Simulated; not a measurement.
NiH: a fit and a missing row

NiH, Fm-3m, a = 3.722 Å. The structure is a Materials Project entry; whether it is the stable form wasn't checked. The program: PBE, PAW, 420 eV, Γ-centred 20×20×20 mesh on 2 atoms, Gaussian smearing 0.10 eV; no spin polarisation. Symmetry fixes shape and atoms, so the cell is only scaled; pressure is positive in compression.

```tsv
V (Å³/atom)	P (GPa)
5.672	33.86
5.865	23.17
6.058	14.15
6.252	6.51
6.445	0.05
6.639	?
6.832	-10.06
7.090	-15.15
```

Problem. Take V0 = 6.445 Å³/atom, count pressures from its P0 = 0.05 GPa, fit the third-order Birch–Murnaghan form to the other rows, and predict the missing pressure.

Solution. With the Eulerian strain f = ½[(V0/V)^(2/3) − 1] and y = (P − P0)/[3f(1 + 2f)^(5/2)], the form is the line y = B0 + 1.5 B0 (B0′ − 4) f. Rows (f, y): 0.04445, 204.9; 0.03244, 203.0; 0.02107, 201.2; 0.01024, 199.9; -0.01906, 194.9; -0.03080, 192.8. Means f = 0.009723, y = 199.45; Σ(Δf)² = 0.004322, ΣΔfΔy = 0.6904; the slope is their ratio. y = 197.9 + 159.8 f GPa, so B0 = 197.9 GPa and B0′ = 4 + 2 × (159.8)/(3 × 197.9) = 4.54. At V = 6.639, f = -0.00979, y = 196.34 and P = -5.44 GPa. The run gave -5.43 GPa, so the fit is 0.01 GPa too low, within twice the rms miss on the fitted rows (0.009 GPa).

Wall times with 2 atoms in the input, where recorded: PBE single point (7 runs), 2.7 to 3.8 s each; PBE cell relaxation, 7.1 s. They ran on one thread of Arm Neoverse V1. Each time covers all that its run computed. The hosts were shared, so the times are rough. The program was a development build.
